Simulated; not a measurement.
Input for the program (plane-wave DFT, PAW):

```yaml
crystal:
  lattice:
    - [3.2289953143, 0.0, 0.0]
    - [0.0, 3.2289953143, 0.0]
    - [0.0, 0.0, 24.1974923951]
  atoms:
    - { symbol: Si, position: [0.5, 0.5, 0.3099494723] }
    - { symbol: Si, position: [0.0, 0.0, 0.3649413101] }
    - { symbol: W, position: [0.5, 0.5, 0.4187226956] }
    - { symbol: Si, position: [0.0, 0.0, 0.4725040811] }
    - { symbol: Si, position: [0.5, 0.5, 0.5274959189] }
    - { symbol: W, position: [0.0, 0.0, 0.5812773044] }
    - { symbol: Si, position: [0.5, 0.5, 0.6350586899] }
    - { symbol: Si, position: [0.0, 0.0, 0.6900505277] }
basis:
  ecutwfc: 420
kpoints:
  mp_grid: { grid: [11, 11, 1] }
hamiltonian:
  xc: pbe
scf:
  occupations: { method: gaussian, width: 0.1 }
  max_iter: 100
output:
  forces: true
  stress: true
  eigenvalues: true
efield:
  axis: 3
  dipole_correction: true
  ramp_width: 0.04
  amplitude: 0.1
```

Launched with
```bash
dft run input.yaml --threads 1 --pin off --max-ram 2560MiB --backend cpu --events-out ev --progress --plain --runs-dir out
```

Method: DFT PBE, scalar-relativistic, plane waves, PAW.

Part of what the program printed, abridged:

```
Pseudopotentials: kind: paw
Pseudopotential: Si, paw, valence charge 4, recommended cutoff 420 eV (normal)
Pseudopotential: W, paw, valence charge 14, recommended cutoff 420 eV (normal)
Functional definition: PBE
Crystal: 8 atoms, lattice volume = 252.293 Å³
Basis set: ecut = 420 eV, 4977 PW (Γ), exchange–correlation on 48×48×324 points (8 copies of the dense FFT grid, shifted against one another)
Bands: 34, of which v1, the nominal top of the filled ones, is band 26 counted from 1 (25 counted from 0)
Symmetry: 8 space group operations
k-points: 21 of 121
Initial density: superposition of atomic densities (neutral atoms: chi_scale 0, normalization atom, screened)
Initial wavefunctions: pseudopotential atomic-orbital guess
Functional: x = pbe(κ = 0.804, μ = 0.21951497), c = pbe(β = 0.06672455)
SCF iter   1: F=—  HF=-24584.679833 eV  |F-HF|=—  |Δ(HF+E_count)|=         —  Δρ=2.54e-2  dr2=1.15e1  ethr=3.10e-3  p=0.068 e·Å  D=4.90e-2 V/Å  ΔV_dip=-1.18 eV  dr2_dipole=2.36e-4  V_vac-E_F(+/−)=7.61/6.54 eV  ⟨swp⟩=11.4  Hψ=4714  notcnv=0
efield: sawtooth ramp at fractional position 0.9800 (placed from the atoms, in the widest stretch of the axis that holds none; the zero of the levels goes with the place), width 0.0400; the density the first Hamiltonian is built on has a dipole p = 0.068 e·Å; the dipole correction subtracts the counter field D = 4.90e-2 V/Å, which shifts the + side's vacuum level by -1.18 eV against the − side's; the planar-averaged density in the ramp window peaks in size at 2.8e-6 e/Å³
SCF iter   2: F=—  HF=-24583.594361 eV  |F-HF|=—  |Δ(HF+E_count)|=    1.09e0  Δρ=1.42e-2  dr2=1.17e0  ethr=3.10e-3  p=0.065 e·Å  D=4.68e-2 V/Å  ΔV_dip=-1.13 eV  dr2_dipole=2.82e-4  V_vac-E_F(+/−)=5.67/4.55 eV  ⟨swp⟩=3.8  Hψ=1676  notcnv=0  defer=41
SCF iter   3: F=—  HF=-24583.512085 eV  |F-HF|=—  |Δ(HF+E_count)|=   8.23e-2  Δρ=6.81e-3  dr2=3.29e-1  ethr=2.24e-3  p=0.067 e·Å  D=4.82e-2 V/Å  ΔV_dip=-1.17 eV  dr2_dipole=1.84e-4  V_vac-E_F(+/−)=5.85/4.76 eV  ⟨swp⟩=4.0  Hψ=1676  notcnv=0  defer=41
SCF iter   4: F=—  HF=-24583.431991 eV  |F-HF|=—  |Δ(HF+E_count)|=   8.01e-2  Δρ=1.58e-3  dr2=4.43e-2  ethr=6.33e-4  p=0.067 e·Å  D=4.82e-2 V/Å  ΔV_dip=-1.17 eV  dr2_dipole=6.03e-5  V_vac-E_F(+/−)=5.65/4.56 eV  ⟨swp⟩=3.2  Hψ=1659  notcnv=0  defer=43
SCF iter   5: F=—  HF=-24583.429539 eV  |F-HF|=—  |Δ(HF+E_count)|=   2.45e-3  Δρ=5.71e-4  dr2=1.68e-3  ethr=8.53e-5  p=0.068 e·Å  D=4.85e-2 V/Å  ΔV_dip=-1.17 eV  dr2_dipole=1.78e-5  V_vac-E_F(+/−)=5.63/4.55 eV  ⟨swp⟩=2.4  Hψ=1051  notcnv=0  defer=43
SCF iter   6: F=—  HF=-24583.429526 eV  |F-HF|=—  |Δ(HF+E_count)|=   1.29e-5  Δρ=1.67e-4  dr2=9.70e-5  ethr=3.24e-6  p=0.068 e·Å  D=4.86e-2 V/Å  ΔV_dip=-1.18 eV  dr2_dipole=1.87e-6  V_vac-E_F(+/−)=5.64/4.56 eV  ⟨swp⟩=2.7  Hψ=1245  notcnv=0  defer=43
SCF iter   7: F=—  HF=-24583.429740 eV  |F-HF|=—  |Δ(HF+E_count)|=   2.15e-4  Δρ=4.17e-5  dr2=4.43e-6  ethr=1.87e-7  p=0.068 e·Å  D=4.87e-2 V/Å  ΔV_dip=-1.18 eV  dr2_dipole=8.19e-8  V_vac-E_F(+/−)=5.65/4.57 eV  ⟨swp⟩=2.6  Hψ=1254  notcnv=0  defer=43
SCF iter   8: F=—  HF=-24583.429746 eV  |F-HF|=—  |Δ(HF+E_count)|=   5.52e-6  Δρ=8.68e-6  dr2=2.25e-7  ethr=8.51e-9  p=0.068 e·Å  D=4.87e-2 V/Å  ΔV_dip=-1.18 eV  dr2_dipole=2.44e-9  V_vac-E_F(+/−)=5.65/4.58 eV  ⟨swp⟩=2.5  Hψ=1316  notcnv=0  defer=43
SCF iter   9: F=-24583.429746 eV  HF=-24583.429746 eV  |F-HF|=1.42e-8  |Δ(HF+E_count)|=   4.58e-7  Δρ=2.08e-6  dr2=2.30e-8  ethr=1.92e-10  p=0.068 e·Å  D=4.87e-2 V/Å  ΔV_dip=-1.18 eV  dr2_dipole=8.56e-10  V_vac-E_F(+/−)=5.65/4.58 eV  ⟨swp⟩=19.2  Hψ=4782  notcnv=0
SCF 1 converged in 9 iterations: F = -24583.429746 eV  dr2 = 2.30e-8
SCF converged after 9 iterations
Free energy (F): -24583.429746 eV
Harris-Foulkes:  -24583.429746 eV  (|F-HF|=1.42e-8)
Internal energy: -24583.408189 eV  (E = F + TS)
E sigma→0 (E₀):  -24583.418968 eV
Entropy (-TS):   -0.021557 eV (-2.695 meV/atom)
Fermi energy:    3.573067 eV
Dipole field:    D = 0.048705 V/Å  (p = 0.067907 e·Å, saw-weighted, corrected)
Work function:   not extracted (applied field tilts the vacuum); planar V_es + V_field profile in the machine report
Levels:          The Fermi level and band energies are counted from a zero that moves with the ramp; work functions are not
--- Per-component energies (eV) ---
  E_band       = -728.966964
  E_kinetic    = 1153.175574
  E_local      = -37732.368498  (includes V_loc(G=0)·N_el)
  E_nonlocal   = 153.306939
  E_hartree    = 18363.088203
  E_xc         = -870.185750
  E_vxc        = -765.009490  (∫ρ·V_xc dr)
  E_paw        = -20200.321471  (= ΣΔE_a)
  E_vpaw       = -264.251905  (= ΣTr[D̂ρ^β])
  E_aug_tail   = -0.000113  (compensation charges beyond the density's cutoff)
  E_efield     = -0.005137  (sawtooth field / dipole correction)
  E_vefield    = -0.003483  (∫n·V_field dr)
  E_ewald      = 14549.902064
  E_smearing   = -0.021557  (= −TS)
--- Forces (eV/Å), atoms counted from 1 ---
  atom   1  Si     0.00000000     0.00000000     0.06264757
  atom   2  Si     0.00000000     0.00000000    -0.46841311
  atom   3  W      0.00000000     0.00000000     0.01302930
  atom   4  Si     0.00000000     0.00000000     0.10051125
  atom   5  Si     0.00000000     0.00000000    -0.10124798
  atom   6  W      0.00000000     0.00000000    -0.02076496
  atom   7  Si     0.00000000     0.00000000     0.47017951
  atom   8  Si     0.00000000     0.00000000    -0.05595958
--- Stress (GPa, compression-positive) ---
       -1.486812       0.000000       0.000000
        0.000000      -1.486812       0.000000
        0.000000       0.000000       1.474067
  P = ⅓ Tr σ = -0.4999 GPa (-4.999 kbar)
--- Band table (eV; the first three rows and the last of 21) ---
  k-point 0: bands = ["-69.9723", "-69.9720", "-34.2516", "-34.2516", "-34.2510", "-34.2510", "-34.2424", "-34.2343", "-9.6885", "-8.6956", "-7.6451", "-5.6149", "-3.9531", "-0.4946", "0.1427", "0.2269", "0.4781", "1.3780", "1.4074", "1.4074", "2.3329", "2.3329", "3.5119", "3.5119", "4.4969", "4.5822", "4.7822", "5.3061", "5.3061", "5.5138", "6.3500", "6.9555", "7.2360", "7.6215"]
  k-point 1: bands = ["-69.9718", "-69.9714", "-34.2680", "-34.2675", "-34.2500", "-34.2495", "-34.2403", "-34.2326", "-9.5575", "-8.5684", "-7.5505", "-5.4957", "-3.8451", "-0.6272", "0.0539", "0.1931", "0.4157", "1.0711", "1.3052", "1.4833", "1.9205", "2.3799", "3.1697", "3.1946", "3.8923", "4.4580", "4.8343", "5.1407", "5.7463", "5.9490", "6.1690", "6.6355", "7.3314", "7.4314"]
  k-point 2: bands = ["-69.9703", "-69.9699", "-34.3119", "-34.3114", "-34.2459", "-34.2454", "-34.2349", "-34.2281", "-9.1708", "-8.1938", "-7.2681", "-5.1541", "-3.5495", "-1.2752", "-0.7253", "-0.1623", "0.3358", "0.7916", "1.2503", "1.3624", "1.6835", "2.4089", "2.5788", "2.8630", "3.1780", "3.6475", "5.2591", "5.3045", "5.6769", "5.8244", "6.2125", "6.8428", "7.1318", "7.5137"]
  k-point 20: bands = ["-69.9587", "-69.9584", "-34.4239", "-34.4235", "-34.4227", "-34.4223", "-34.1953", "-34.1939", "-5.5267", "-5.4343", "-3.2366", "-2.9885", "-2.6800", "-2.6662", "-1.7449", "-1.4855", "-1.4755", "-1.3838", "-1.2363", "-0.7322", "0.8003", "0.9046", "1.3324", "1.4191", "3.0948", "3.4809", "3.6495", "3.6968", "3.8836", "4.1601", "6.0926", "6.3186", "6.5705", "6.8087"]
```

The run converged.

The run took 30 s on 1 thread of Intel(R) Xeon(R) Platinum 8259CL CPU @ 2.50GHz (Skylake/Cascade Lake), on a shared host, peak memory 0.51 GiB.

Spin–orbit coupling is left out, which can shift energies with elements as heavy as these.